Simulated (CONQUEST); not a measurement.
Crystal: ZnNi.

```xyz
2
Lattice="2.9083 0.0000 0.0000 0.0000 2.9083 0.0000 0.0000 0.0000 2.9083" Properties=species:S:1:pos:R:3 pbc="T T T"
Zn    1.4542    1.4542    1.4542
Ni    0.0000    0.0000    0.0000
```

```yaml
Program: CONQUEST 1.3
Task: single point
Functional: PBE
Potentials_or_basis: PseudoDojo NC PBE, DZP, grid cutoff 150 Ha
k_mesh: 9 × 9 × 9
Occupations: fermi-dirac, width 0.05 eV
Spin: collinear spin, ferromagnetic start
Starting_moments: "[0.0, 1.0] μB"
```

On this cell: pressure 0.3 GPa; largest force zero by symmetry; net moment 0.12 μB per cell; site moments Zn +0.00; Ni +0.12 μB; band gap on the k mesh none (metal or under the smearing width).

The same run follows on a disturbed copy (atoms moved at random, drawn with an rms of 0.05 Å):

```
Zn Ni
1.0
     2.90830    0.00000    0.00000
     0.00000    2.90830    0.00000
     0.00000    0.00000    2.90830
Zn Ni
1 1
Direct
  0.50057 0.51846 0.49229
  0.99024 0.00479 0.98311
```

Question: What does the disturbed cell give?

Answer: The energy (extrapolated to zero smearing) moves by +4.5 meV/atom; pressure 0.7 GPa; largest force 0.362 eV/Å; net moment 0.12 μB per cell; site moments Zn +0.00; Ni +0.12 μB; band gap on the k mesh none (metal or under the smearing width).

Forces in eV/Å, atoms in the order of the input:
```
Zn  -0.181 -0.257 -0.181
Ni   0.194  0.233  0.154
```

Stress tensor (GPa, compression positive):
```
0.59 0.20 0.11
0.20 0.57 0.10
0.11 0.10 1.00
```

The forces don't sum to zero, so they hold noise of the program's grid.

Caveats: the basis of atomic orbitals isn't converged, which shifts pressures, moduli and gaps.

Run times: of two timed runs behind this (PBE single point), the shorter needed 5.1 min of wall time and the longer 5.3 min, on one thread of Intel Xeon at 2.6 GHz (Ice Lake). Launch command: `OMP_NUM_THREADS=1 Conquest`. The hosts were shared, so the times are rough.
